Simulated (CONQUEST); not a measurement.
# HgS under changes of volume

One of the cells (25.047 Å³/atom); the others are scaled copies at fixed shape and fractional positions:

```xyz
4
Lattice="4.1378 0.0000 0.0000 0.0000 4.1378 0.0000 0.0000 0.0000 5.8517" Properties=species:S:1:pos:R:3 pbc="T T T"
Hg    0.0000    0.0000    0.0000
Hg    2.0689    2.0689    2.9259
S     0.0000    2.0689    1.4629
S     2.0689    0.0000    4.3888
```

Measurements of this composition are mostly on another form, of space group No. 152.

| Property | Result |
| --- | --- |
| Program | CONQUEST 1.3 |
| Functional | PBE |
| Potentials or basis | PseudoDojo NC PBE, SZP, grid of 40 × 40 × 60 points |
| k mesh | 7 × 7 × 5 |
| Occupations | fermi-dirac, width 0.05 eV |
| Spin | no spin polarisation |

```tsv
volume (Å³/atom)	energy over the lowest point (meV/atom)	pressure (GPa)
23.544	?	?
24.045	92.11	10.1
24.546	63.54	8.2
25.047	40.89	6.4
25.548	23.08	5.0
26.049	9.59	3.7
26.550	0.00	2.4
```

Problem. What does the run at 23.544 Å³/atom give?

Solution. Energy over the lowest point 126.71 meV/atom; pressure 12.1 GPa.

Worked out: A Birch-Murnaghan fit of order 3 (a polynomial in V^(-2/3)) to the other rows has no minimum within the range. It gives 127.17 meV/atom at 23.544 Å³/atom, against the run's 126.71, and -dE/dV = 12.4 GPa, against 12.1.

Energies are extrapolated to zero smearing.

Caveats: the atomic basis is small; the basis of atomic orbitals isn't converged, which shifts pressures, moduli and gaps; the run breaks the cell's symmetry a little (some runs).

Cost: 7 timed runs behind this (PBE equation of state) needed 38 to 42 s of wall time each (median 42 s), on one thread of Intel Xeon Platinum 8259CL (Skylake/Cascade Lake). Launch command: `Conquest`. The hosts were shared with other jobs, which can slow a run.
